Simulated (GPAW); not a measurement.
YbS in GPAW: convergence with smearing width (eV)

The system is YbS.

```
CELL_PARAMETERS angstrom
0.00000 2.83850 2.83850
2.83850 0.00000 2.83850
2.83850 2.83850 0.00000
ATOMIC_POSITIONS crystal
Yb 0.50000 0.50000 0.50000
S 0.00000 0.00000 0.00000
```

* Program: GPAW 26.7.0
* Task: convergence study
* Functional: LDA
* Potentials or basis: the program's PAW data sets (release 1.2.1) made for this functional
* Cutoff: 800 eV
* Basis: pw
* k mesh: 6 × 6 × 6
* Occupations: gaussian, width 0.5 eV
* Spin: collinear spin, ferromagnetic start
* Starting moments: [1.0, 0.0] μB

These are the settings of the first run; the series varies smearing width (eV), with any setting tied to it.

Hardware: 1 thread of Arm Neoverse V1, with other jobs on the host.

**Question.** The values tried are 0.5, 0.3, 0.2, 0.15, 0.1, 0.05, 0.025, 0.01, loosest first. From which on does the pressure stay within 0.1 GPa of the tightest run that finished?

**Answer.** From 0.1 on.

```tsv
smearing width (eV)	energy less the tightest run, at zero smearing (meV/atom)	pressure (GPa)	SCF cycles	CPU time (s)	peak memory (GiB)
0.5	0.75	-8.47	15	77	0.23
0.3	-0.56	-8.35	15	74	0.23
0.2	-0.54	-8.33	16	79	0.23
0.15	0.13	-8.33	17	84	0.23
0.1	0.28	-8.31	16	78	0.23
0.05	0.15	-8.27	16	79	0.23
0.025	0.03	-8.23	16	79	0.23
0.01	0.00	-8.22	16	79	0.23
```

Against the tightest run, the energy stays within 1 meV/atom from 0.5 on. Narrower smearing needs a denser k mesh, so at a fixed mesh the narrowest width isn't the most accurate. The tightest run that finished is the yardstick and may itself not be fully converged.

Caveat, for the tightest run too: one-centre terms of the f shell are cut off. The state reached can hang on the start; a lower one may exist.
